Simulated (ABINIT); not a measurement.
SnS2 (Berndtite-2T):

```
Sn S
1.0
     3.63900    0.00000    0.00000
    -1.81950    3.15147    0.00000
     0.00000    0.00000    5.86800
Sn S
1 2
Direct
  0.00000 0.00000 0.00000
  0.66667 0.33333 0.75000
  0.33333 0.66667 0.25000
```

Base run:

- Program: ABINIT 10.8.3 (patched build)
- Functional: PBEsol
- Potentials or basis: PseudoDojo NC SR PBEsol v0.4.1 standard
- Cutoff: 871 eV
- k mesh: 6 × 6 × 4
- Occupations: fermi-dirac, width 0.05 eV
- Spin: no spin polarisation

Its results: band gap on the k mesh 1.35 eV, indirect (least direct gap 1.84 eV); largest force 0.134 eV/Å.

The run is repeated on the same cell with these changes: functional from PBEsol to PBE; potentials or basis from PseudoDojo NC SR PBEsol v0.4.1 standard to PseudoDojo NC SR PBE v0.4.1 standard. What comes out?

Band gap on the k mesh 1.45 eV, indirect (least direct gap 1.94 eV); largest force 0.282 eV/Å.

Caveats: spin-orbit coupling is left out, which moves the levels of the heavy elements.

A k mesh can miss the band edges.

Wall times with 3 atoms in the input: PBEsol single point, 29 s on one thread of AMD EPYC 9R45 (Zen 5); PBE single point, 52 s on one thread of Arm Neoverse V1. Launch command: `abinit run.abi > log 2>&1`. Each time covers all that its run computed. The hosts were shared with other jobs.
